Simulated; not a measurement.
**Relaxing TiGa3**

Method: DFT PBE, scalar-relativistic, plane waves, PAW.

The start is a database structure of TiGa3, space group I4/mmm (No. 139).

Input of the last, converged step (default PAW datasets):

```yaml
crystal:
  lattice:
    - [-1.8945, 1.8945, 4.367]
    - [1.8945, -1.8945, 4.367]
    - [1.8945, 1.8945, -4.367]
  atoms:
    - { symbol: Ti, position: [0.0, 0.0, 0.0] }
    - { symbol: Ga, position: [0.5, 0.5, 0.0] }
    - { symbol: Ga, position: [0.75, 0.25, 0.5] }
    - { symbol: Ga, position: [0.25, 0.75, 0.5] }
basis:
  ecutwfc: 420
kpoints:
  mp_grid: { grid: [18, 18, 18] }
hamiltonian:
  xc: pbe
scf:
  occupations: { method: gaussian, width: 0.1 }
output:
  forces: true
  stress: true
  eigenvalues: true
relax:
  adjacent_minimum: "off"
  f_tol: 0.01
  max_steps: 80
  cell: { stress_tol: 0.05 }
```

Launched as:

```bash
dft run input.yaml --threads 1 --pin off --max-ram 2560MiB --backend cpu --events-out ev --progress --plain --runs-dir out
```

Time: 3.6 min on 1 thread of Arm Neoverse V2 (shared host), peak memory 0.92 GiB.

The program printed at the end:

```
SCF converged after 6 iterations
Free energy (F): -13850.214447 eV
Harris-Foulkes:  -13850.214447 eV  (|F-HF|=7.28e-12)
Internal energy: -13850.207316 eV  (E = F + TS)
E sigma→0 (E₀):  -13850.210881 eV
Entropy (-TS):   -0.007131 eV (-1.783 meV/atom)
Fermi energy:    12.580850 eV
--- Per-component energies (eV) ---
  E_band       = -160.409883
  E_kinetic    = 621.539864
  E_local      = -5756.476902  (includes V_loc(G=0)·N_el)
  E_nonlocal   = 1278.542055
  E_hartree    = 2695.917372
  E_xc         = -307.445474
  E_vxc        = -299.454359  (∫ρ·V_xc dr)
  E_paw        = -7009.389522  (= ΣΔE_a)
  E_vpaw       = -1396.394965  (= ΣTr[D̂ρ^β])
  E_aug_tail   = -0.000212  (compensation charges beyond the density's cutoff)
  E_ewald      = -5372.894498
  E_smearing   = -0.007131  (= −TS)
  E_closure    =  0.000000  (closes the sum)
  Σ components = -13850.214447   (vs F -13850.214447, Δ=0.00e0)
--- Forces (eV/Å), atoms counted from 1 ---
  atom   1  Ti     0.00000000     0.00000000     0.00000000
  atom   2  Ga     0.00000000     0.00000000     0.00000000
  atom   3  Ga     0.00000000     0.00000000     0.00000000
  atom   4  Ga     0.00000000     0.00000000     0.00000000
  max |Σ_I F_I| component: 1.04e-17 eV/Å
--- Stress (GPa, compression-positive) ---
        0.011681       0.000000       0.000000
        0.000000       0.011681       0.000000
        0.000000       0.000000      -0.004611
  P = ⅓ Tr σ = 0.0063 GPa (0.063 kbar)
--- Relaxed structure (4 steps of the walk, 4 accepted, 1 SCFs on fresh bases) ---
  F+E_penalty+E_count = -13850.21444678 eV   max|allowed force component| = 1.388e-17 eV/Å   (the final SCF, on the basis selected at the relaxed cell)
  cell:  # Å, volume = 63.7351 Å³
    - [-1.900748, 1.900748, 4.410310]
    - [1.900748, -1.900748, 4.410310]
    - [1.900748, 1.900748, -4.410310]
  atoms:
    - { symbol: Ti, position: [0.000000, 0.000000, 0.000000] }
    - { symbol: Ga, position: [0.5, 0.5, 0.000000] }
    - { symbol: Ga, position: [0.75, 0.250000, 0.500000] }
    - { symbol: Ga, position: [0.250000, 0.75, 0.500000] }
```

Total energies depend on the potentials used, so only differences within one code and one set of settings carry meaning.

The result has space group I4/mmm (No. 139). Ti is coordinated by 4 Ga at 2.69 Å and 8 Ga at 2.91 Å; Ga on Wyckoff site b (1 atom of the primitive cell) has 4 Ti at 2.69 Å and 8 Ga at 2.91 Å; around Ga on Wyckoff site d (2 atoms of the primitive cell) lie 4 Ga at 2.69 Å, 4 Ga at 2.91 Å and 4 Ti at 2.91 Å.

Against the elements it lies at -0.37 eV/atom. Energies over the elements count from the elements' standard structures at the same level, with no empirical corrections.

The k mesh leaves about 4 meV/atom of noise in metals.

A structure relaxed within its symmetry needn't be a true minimum.